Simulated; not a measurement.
## Perturbing BaH2

Base: an entry of the Crystallography Open Database (COD), its atoms then relaxed with PBE in this cell.

```xyz
12
Lattice="6.7920 0.0000 0.0000 0.0000 4.1680 0.0000 0.0000 0.0000 7.8580" Properties=species:S:1:pos:R:3 pbc="T T T"
Ba    1.7699    1.0420    6.9793
Ba    1.6261    3.1260    3.0503
Ba    5.1659    1.0420    4.8077
Ba    5.0221    3.1260    0.8787
H     0.1898    1.0420    1.4238
H     3.2062    3.1260    5.3528
H     3.5858    1.0420    2.5052
H     6.6022    3.1260    6.4342
H     4.3873    1.0420    7.2936
H     5.8007    3.1260    3.3646
H     0.9913    1.0420    4.4934
H     2.4047    3.1260    0.5644
```

Atom numbers follow the list; atoms alike are taken as one site, whose name carries the number of the first.

Computed with an electronic-structure code: DFT, PBE, plane waves and PAW, scalar-relativistic, 420 eV cutoff, Γ-centred 4×7×4 k-points, Fermi–Dirac smearing 0.02 eV.

Task: Variant: equal xy, yz and zx engineering shear strains of -2 %, ions at fixed fractional positions. What happens to the gradients (10²¹ V/m²)?

Result: 

| site | atoms | V_zz base | η base | V_zz variant | η variant |
| --- | --- | --- | --- | --- | --- |
| Ba1 | 1, 4 | 5.16 | 0.81 | 5.31 | 0.82 |
| Ba2 | 2, 3 | 5.16 | 0.81 | 5.15 | 0.83 |
| H5 | 5, 8 | -0.026 | 0.38 | 0.035 | 0.91 |
| H6 | 6, 7 | -0.026 | 0.38 | -0.020 | 0.23 |
| H9 | 9, 12 | 0.056 | 0.56 | 0.051 | 0.62 |
| H10 | 10, 11 | 0.056 | 0.56 | 0.064 | 0.55 |

The largest change of V_zz along a kept axis is on Ba1, from 5.16 to 5.31. In per cent, |V_zz| changes by 0 to +3 on Ba (all sites that start above 0.5). On H5 the largest principal value lies along another axis in the second run, so the two V_zz can't be compared directly. The number of symmetry-distinct sites goes from 3 to 6.

Without spin–orbit coupling (the program notes it for Ba) the gradients can shift by some per cent, and by up to a factor of two, as the program warns.

Time and hardware: of two timed runs behind this (inputs of 12 atoms), the shorter needed 64 s of wall time and the longer 2 min, on one thread of Arm Neoverse N1. Launch command: `dft run input.yaml --threads 1 --pin off --max-ram 2560MiB --backend cpu --events-out ev --progress --plain --runs-dir out`. The hosts were shared, so the times are rough. The program was a development build.
